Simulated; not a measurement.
Clean, relaxed (110) surface of InAs, space group F-43m (No. 216) (top face towards +c; atoms held fixed, by place in the list: 1, 2, 3, 4, 5, 6, 7, 8):

```
CELL_PARAMETERS angstrom
8.64386 0.00000 0.00000
0.00000 6.11213 0.00000
0.00000 0.00000 23.48289
ATOMIC_POSITIONS crystal
In 0.25000 0.50000 0.36197
In 0.75000 0.50000 0.36197
As 0.50000 0.25000 0.36197
As 0.00000 0.25000 0.36197
In 0.50000 0.00000 0.45399
In 0.00000 0.00000 0.45399
As 0.75000 0.75000 0.45399
As 0.25000 0.75000 0.45399
In 0.75000 0.50846 0.55175
In 0.25000 0.50846 0.55175
As 0.00000 0.25885 0.54601
As 0.50000 0.25885 0.54601
In 0.00000 0.94129 0.62052
In 0.50000 0.94129 0.62052
As 0.25000 0.72408 0.65042
As 0.75000 0.72408 0.65042
```

Computed with an electronic-structure code, DFT PBE+D3(BJ), scalar-relativistic, plane waves, PAW. Settings: cutoff 420 eV, Γ-centred mesh 4×5×1 on the computed 16-atom cell, Gaussian smearing of 0.10 eV; no spin polarisation. A dipole correction removes the field between periodic images along c.

CO is adsorbed on the top face, one adsorbate per 52.8 Å², and relaxed from 2 starting sites (fractions of a and b). E_ads counts from the clean slab and the free adsorbate (spin-polarised where it has unpaired electrons); negative means bound. Heights count from the highest slab atom after relaxation. Δp counts per cell along +c. Bonded neighbours lie within 1.25 times the sum of covalent radii (1.35 for H) and, on that scale, within 12 % of the closest. With the adsorbate the cell is lengthened along c to keep the vacuum.

| start | ends at | E_ads (eV) | height (Å) | shortest contact | Δp (e·Å) | whole? |
| --- | --- | --- | --- | --- | --- | --- |
| top (As) at (0.75, 0.72) | not bound | -0.10 | 3.22 |  |  |  |
| hollow (In-In-As) at (0.75, 0.20), 1.0 Å under the top layer | (0.75, 0.26), 0 bonded neighbours | -0.17 | 1.52 | C–As 3.24 Å | -0.023 | yes |

Among the sites tried, the lowest end comes from the hollow (In-In-As) at (0.75, 0.20), 1.0 Å under the top layer start; other sites may lie lower.

Each end is the local minimum or symmetric point that its start leads to. The slab is only 6.5 Å thick, so the energies aren't converged with thickness.

Cost: 3 runs of about 93 core-minutes in all, on Intel Xeon 6975P-C (Granite Rapids) (shared hosts).